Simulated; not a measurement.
The system is Nb2O5.

```
Nb O
1.0
     3.09110   -2.62631    0.00000
     3.09110    2.62631    0.00000
    -2.80016    0.00000    5.13074
Nb O
2 5
Direct
  0.15030 0.22909 0.29506
  0.77091 0.84970 0.70494
  0.36268 0.79107 0.35373
  0.76211 0.88408 0.03605
  0.11592 0.23789 0.96395
  0.20893 0.63732 0.64627
  0.71714 0.28286 0.50000
```

The cell comes from a database or a generator and needn't be the stable form of this composition.

- Program: an electronic-structure code
- Task: relaxation of cell and atoms
- Functional: revPBE
- Potentials or basis: built-in PAW
- Cutoff: 420 eV (not typed: the program's choice for these potentials)
- k mesh: 5 × 5 × 4
- Occupations: fermi-dirac, width 0.05 eV
- Spin: no spin polarisation

At the start: volume 11.90 Å³/atom.

Task: How do energy, volume and symmetry change on relaxing?

Result: It ends after 36 steps and the volume is 18.85 Å³/atom (+58.4 %); space group C2/m (No. 12, to 0.05 Å).

Step by step:
| step | energy change (eV) | largest force (eV/Å) | volume (Å³) |
| --- | --- | --- | --- |
| 1 | 0.0000 | 0.5959 | 83.30 |
| 2 | -0.0350 | 0.2653 | 84.07 |
| 3 | -0.0730 | 0.4498 | 85.51 |
| 4 | -0.1418 | 0.7690 | 90.04 |
| 5 | -0.2313 | 0.9016 | 95.57 |
| 6 | -0.4139 | 1.0162 | 101.09 |
| 7 | -0.4158 | 2.0795 | 107.32 |
| 8 | -0.6048 | 0.9380 | 103.01 |
| 9 | -0.7031 | 0.4375 | 105.96 |
| 10 | -0.7312 | 0.7373 | 107.48 |
| 11 | -0.8349 | 0.4135 | 105.21 |
| 12 | -0.8621 | 0.0939 | 104.31 |
| 13 | -0.8636 | 0.1203 | 103.88 |
| 14 | -0.8670 | 0.0352 | 104.16 |
| 15 | -0.8673 | 0.0092 | 104.11 |
| 16 | -0.8673 | 0.0027 | 104.11 |
| 17 | -1.4914 | 0.0227 | 104.11 |
| 18 | -1.7806 | 0.1969 | 109.04 |
| 19 | -1.9715 | 0.1175 | 115.82 |
| 20 | -2.0267 | 0.1234 | 121.99 |
| 21 | -2.0266 | 0.0307 | 122.91 |
| 22 | -2.0254 | 0.0170 | 123.11 |
| 23 | -2.0253 | 0.0024 | 123.12 |
| 24 | -2.2975 | 0.0198 | 123.12 |
| 25 | -2.4221 | 0.1852 | 127.75 |
| 26 | -2.4450 | 0.5622 | 132.30 |
| 27 | -2.4851 | 0.1773 | 131.26 |
| 28 | -2.4855 | 0.0271 | 131.68 |
| 29 | -2.4833 | 0.0303 | 132.20 |
| 30 | -2.4831 | 0.0046 | 132.25 |
| 31 | -2.5606 | 0.0114 | 132.25 |
| 32 | -2.5722 | 0.0110 | 131.99 |
| 33 | -2.5721 | 0.0073 | 132.17 |
| 34 | -2.5737 | 0.0077 | 132.17 |
| 35 | -2.5746 | 0.0059 | 131.95 |
| 36 | -2.5743 | 0.0057 | 131.95 |

Final structure:
```cif
data_structure
_symmetry_space_group_name_H-M 'P 1'
_symmetry_Int_Tables_number 1
_cell_length_a 5.6619
_cell_length_b 5.6619
_cell_length_c 5.9996
_cell_angle_alpha 124.065
_cell_angle_beta 124.065
_cell_angle_gamma 72.631
_cell_volume 131.95
loop_
_atom_site_label
_atom_site_type_symbol
_atom_site_fract_x
_atom_site_fract_y
_atom_site_fract_z
_atom_site_occupancy
Nb1 Nb 0.23684 0.21170 0.31933 1
Nb2 Nb 0.78830 0.76316 0.68067 1
O1 O 0.51257 0.98743 0.50000 1
O2 O 0.92115 0.89601 0.08879 1
O3 O 0.10399 0.07885 0.91121 1
O4 O 0.01257 0.48743 0.50000 1
O5 O 0.51257 0.48743 0.50000 1
```

Caveat: the volume moved by over 15 %; the plane-wave basis is chosen anew once the cell has moved, so the energies of steps on either side of that aren't comparable; the pressure holds a Pulay correction of +0.4 GPa for the finite cutoff; the PAW data sets come from PBE, with cores solved anew for the run's functional, which leaves a small shift of forces and pressure.

Time and hardware: the revPBE cell relaxation behind this (7 atoms in its input) took 2.1 min on 4 threads of Arm Neoverse V2, with a peak memory of 0.27 GiB. The command was `dft run input.yaml --threads 4 --pin off --max-ram 11264MiB --backend cpu --events-out ev --progress --plain --runs-dir out`. The host was shared, and the program was a development build.
